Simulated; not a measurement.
**Calculated gradients around a point defect for CdTe with oxygen replacing Te**

Defect: oxygen replacing Te, neutral cell, 54 atoms; a supercell of CdTe (zinc blende type, F-43m) built from an entry of the Crystallography Open Database (COD), with the ions relaxed around the defect (PBE).

Space group F-43m (No. 216); a = 19.2300 Å.

```csv
site,Wyckoff,site symmetry,x,y,z
Cd1,16e,.3m,0.4319,0.0681,0.4319
Cd3,24g,2.mm,0.7500,0.0826,0.7500
Cd5,48h,..m,0.7483,0.9162,0.5838
Cd14,4d,-43m,0.7500,0.7500,0.7500
Cd18,16e,.3m,0.0825,0.5825,0.9175
O,4a,-43m,0.5000,0.0000,0.5000
Te29,48h,..m,0.6624,0.0027,0.6624
Te32,16e,.3m,0.8335,0.8335,0.6665
Te36,16e,.3m,0.1662,0.6662,0.8338
Te42,24f,2.mm,0.0000,0.6678,0.0000
```

One atom of each set is listed; the run and its k-mesh use a cell of 54 atoms with edges of 13.60, 13.60, 13.60 Å.

Level of theory: DFT, PBE, plane waves and PAW, scalar-relativistic, 420 eV cutoff, Γ-centred 2×2×2 k-points, Fermi–Dirac smearing 0.01 eV.

C_Q = eQV_zz/h, which is 24.18 MHz for Q = 1 b and V_zz = 10²¹ V/m²; η = (V_xx − V_yy)/V_zz.

Moments used: Q(17O) = -25.58 mb. A dash for C_Q marks nuclei without such a moment.

(1) List the sites by distance from the defect with their parameters.

Results:

(1) The run is not spin-polarised.

```csv
site,atoms alike,distance (Å),V_zz (10²¹ V/m²),η,C_Q (MHz)
O,1,0.00,0.00,–,0
Cd1,4,2.27,-4.17,0.00,–
Te29,12,4.42,10.53,0.26,–
Cd5,12,5.29,-0.71,0.79,–
Te42,6,6.39,0.64,0.61,–
Cd3,6,6.98,-2.13,0.41,–
Te32,4,7.85,-1.91,0.00,–
Te36,4,7.85,-2.65,0.00,–
Cd14,1,8.33,0.00,–,–
Cd18,4,8.34,0.92,0.00,–
```

In the pure host every site is cubic and has no gradient, so all of these come from the defect and its images.

The impurity has 4 Cd at 2.27 Å.

The defect repeats with the cell of 54 atoms, so it feels its images. Cd3, Te32, Te36, Cd14 and Cd18 lie about as near to a second image as to the first, so V_zz and η there (zeros too) aren't those beside a lone defect. The relaxation keeps the site symmetry -43m of the start, so the impurity can't leave its site; a start off the site could end lower. The gap on the mesh is only 0.22 eV, so the electronic state itself may be unsound. Without spin–orbit coupling the gradients at and beside Te can be off by some per cent, at some sites by far more. With a gap of 0.2 eV on this mesh, small gradients can still move by 0.1 × 10²¹ V/m² or more as the k-mesh gets denser.

Time and hardware: a run of the calculation behind this (54 atoms in its input) took 5.1 min of wall time on 4 threads of Intel Xeon Platinum 8375C (Ice Lake), with a peak memory of 6.3 GiB. The command was `dft run input.yaml --threads 4 --pin off --max-ram 10240MiB --backend cpu --events-out ev --progress --plain --runs-dir out`. The machine was shared, so the time is rough. The program was a development build.
